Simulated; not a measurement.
## A run on Ga$_{2}$AsP that went wrong

The input below was meant for crystalline Ga$_{2}$AsP, with PBEsol, plane waves and PAW.

```yaml
crystal:
  lattice:
    - [1.965109438, 1.134556463, 6.4172648725]
    - [-1.965109438, 1.134556463, 6.4172648725]
    - [0.0, -2.2691129261, 6.4172648725]
  atoms:
    - { symbol: Ga, position: [0.9975557, 0.9975557, 0.9975557] }
    - { symbol: Ga, position: [0.50249104, 0.50249104, 0.50249104] }
    - { symbol: P, position: [0.62501978, 0.62501978, 0.62501978] }
    - { symbol: As, position: [0.12493347, 0.12493347, 0.12493347] }
basis:
  ecutwfc: 420
kpoints:
  mp_grid: { grid: [12, 12, 12] }
hamiltonian:
  xc: pbesol
scf:
  occupations: { method: gaussian, width: 0.02 }
  smearing: 0.1
output:
  forces: true
  stress: true
  eigenvalues: true
```

Command:

```bash
dft run input.yaml --threads 1 --pin off --max-ram 2560MiB --backend cpu --events-out ev --progress --plain --runs-dir out
```

The program printed:

```text
Error: YAML parse error: error: line 19 column 3: unknown field `smearing`, expected one of max_iter, algorithm, n_extra_bands, self_checks, convergence, lower_state_search, omitted_lower_state_checks, lower_solution_reach, mixing, occupations, eigensolver, initial_density, exx
  --> <input>:19:3
   |
17 | scf:
18 |   occupations: { method: gaussian, width: 0.02 }
19 |   smearing: 0.1
   |   ^ unknown field `smearing`, expected one of max_iter, algorithm, n_extra_bands, self_checks, convergence, lower_state_search, omitted_lower_state_checks, lower_solution_reach, mixing, occupations, eigensolver, initial_density, exx
20 | output:
21 |   forces: true
   |
```

Question: What is the cause?
A. A key that the program doesn't know
B. A Hubbard U on a shell that the atom lacks
C. An atom listed twice
D. A cutoff far under the potentials' need
E. A Hubbard U on a species that isn't in the cell

Answer: A. The parser takes only the keys that it knows. The cure is the key removed, its setting being given under the right name.

The change to the input:

```diff
 scf:
-  smearing: 0.1
```

With the mended input the run converges and gives a pressure of -0.40 GPa, a largest force of 0.025 eV/Å, a gap on the mesh of 0.93 eV.

Time of the mended run: 46 s on 1 thread of Intel(R) Xeon(R) Platinum 8488C (Sapphire Rapids), with other jobs on the host, peak memory 0.63 GiB.